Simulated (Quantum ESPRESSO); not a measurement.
## NaF and the effect of the strain (εzz = s)

```xyz
2
Lattice="0.0000 2.3200 2.3200 2.3200 0.0000 2.3200 2.3200 2.3200 0.0000" Properties=species:S:1:pos:R:3 pbc="T T T"
Na    0.0000    0.0000    0.0000
F     2.3200    2.3200    2.3200
```

Kept alike: task relaxation of the atoms; functional PBE; k mesh 10 × 10 × 10; occupations fermi-dirac, width 0.05 eV; no spin polarisation. Program: Quantum ESPRESSO, SSSP 1.3 efficiency PBE, cutoff 748 eV. The mesh is that of the run's cell of 2 atoms. No spin-orbit coupling.

| s | band gap (eV) | free energy over the lowest row (meV/atom) |
| --- | --- | --- |
| -0.01 | 6.327 | 4.62 |
| 0 | 6.274 | 2.21 |
| 0.01 | ? | 0.71 |
| 0.02 | 6.168 | 0.00 |

The cell shown is the unstrained one; x, y and z are its Cartesian axes. A gap read on the mesh alone can miss an edge between its points.

Problem. Fit the rows shown and predict the run at 0.01.

Solution. A least-squares line through the rows shown is band gap = -5.3 s + 6.274 (largest miss 0.0000); at s = 0.01 it gives 6.221 eV. The run gave: band gap 6.220 eV.

Run times: 4 timed runs behind this (PBE relaxation; inputs of 2 atoms) took 12 to 25 s of wall time each, on one thread of Arm Neoverse V1. Launch command: `OMP_NUM_THREADS=1 pw.x -in pw.in > pw.out`. The hosts were shared, so the times are rough. The version of Quantum ESPRESSO was 7.5.
